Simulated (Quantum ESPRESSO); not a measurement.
# K2Se: dielectric tensor and Born charges under several settings

```
Se K
1.0
     0.00000    3.83800    3.83800
     3.83800    0.00000    3.83800
     3.83800    3.83800    0.00000
Se K
1 2
Direct
  0.00000 0.00000 0.00000
  0.75000 0.75000 0.75000
  0.25000 0.25000 0.25000
```

All runs used Quantum ESPRESSO 7.5; k mesh 4 × 4 × 4, shifted; given cell; no spin polarisation; cutoff 612 eV; occupations smeared at first, fixed for the response.

```tsv
level	potentials	pressure (GPa)	ε∞ (diagonal)	Born charge of atom 1 (e)
LDA	GBRV 1.5 LDA	-1.7	3.42	-1.91
PBEsol	GBRV 1.5 PBEsol	?	?	?
WC	GBRV 1.5 PBE	-0.5	3.34	-1.92
BLYP	GBRV 1.5 PBE	0.9	3.24	-1.92
AM05	GBRV 1.5 PBE	0.0	3.27	-1.94
```

Problem. What stands in the row left open?

Solution. Pressure -0.6 GPa; ε∞ 3.35; Born charge of atom 1 -1.92 e.

Caveats: the potentials were made for another functional, which shifts forces and pressure (some runs).

Time and hardware: 5 timed runs behind this (inputs of 3 atoms) took 5.4 to 5.8 min of wall time each (median 5.5 min), on one thread of Arm Neoverse V1. The hosts were shared with other jobs, which can slow a run.
